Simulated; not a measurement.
Runs of the program on P. The structure is trigonal, space group R-3m (No. 166). The conventional cell has a = 3.451 Å, b = 3.451 Å, c = 9.389 Å, α = 90.00°, β = 90.00°, γ = 120.00°. P (site symmetry 3m) is surrounded by 3 P at 2.29 Å. This isn't the form of P at room conditions, which is orthorhombic.

```tsv
level	cell	target pressure (GPa)	gap on the mesh (eV)	pressure (GPa)	relaxed volume (Å³/atom)	largest force (eV/Å)
r2SCAN+D3(BJ)-ATM	relaxed	-	none	0.0	(a)	0.01
r2SCAN	relaxed to 20 GPa	20	none	20.0	-	-
r2SCAN+D4	relaxed	-	none	0.0	15.74	-
r2SCAN	relaxed	0	none	0.0	16.24	0.01
r2SCAN	relaxed to 30 GPa	30	none	30.0	-	-
r2SCAN	relaxed to 5 GPa	5	none	5.0	-	-
r2SCAN	relaxed to 2 GPa	2	none	2.0	-	-
r2SCAN+rVV10	relaxed	-	none	0.0	15.93	-
r2SCAN	relaxed to 10 GPa	10	none	10.0	-	-
r2SCAN+D3(BJ)	relaxed	-	none	0.0	15.56	-
r2SCAN	relaxed	-	none	0.0	16.24	0.01
```

Alike in all rows: task relaxation of cell and atoms; potentials or basis built-in PAW; no spin polarisation; k mesh 9 × 9 × 9; cutoff (eV) 500; smearing fermi-dirac 0.05 eV.

**Question.** Fill in the values left out.

**Answer.** (a) 15.72.

Caveats: the plane-wave basis is chosen anew once the cell has moved, so the energies of steps on either side of that aren't comparable; the PAW data sets come from PBE, with cores solved anew for the run's functional, which leaves a small shift of forces and pressure; pairwise dispersion overbinds metals, which lowers pressure and volume (some runs); the volume moved by over 15 % (some runs); the dispersion damping was fitted for another functional or another form of the correction (some runs).

A gap of «none» marks a metal or a gap under the smearing width.

Cost: 11 timed runs behind this (inputs of 2 atoms) took 2.8 to 8.5 s of wall time each (median 4.5 s), on 2 threads of AMD EPYC 9R45 (Zen 5). Among them: r2SCAN+D4 cell relaxation, 4.3 s; r2SCAN+D3(BJ) cell relaxation, 4.5 s; r2SCAN cell relaxation (7 runs), 2.8 to 8.1 s each. Launch command: `dft run input.yaml --threads 2 --pin off --max-ram 5632MiB --backend cpu --events-out ev --progress --plain --runs-dir out`. Each time covers all that its run computed. The hosts were shared, and the program was a development build.
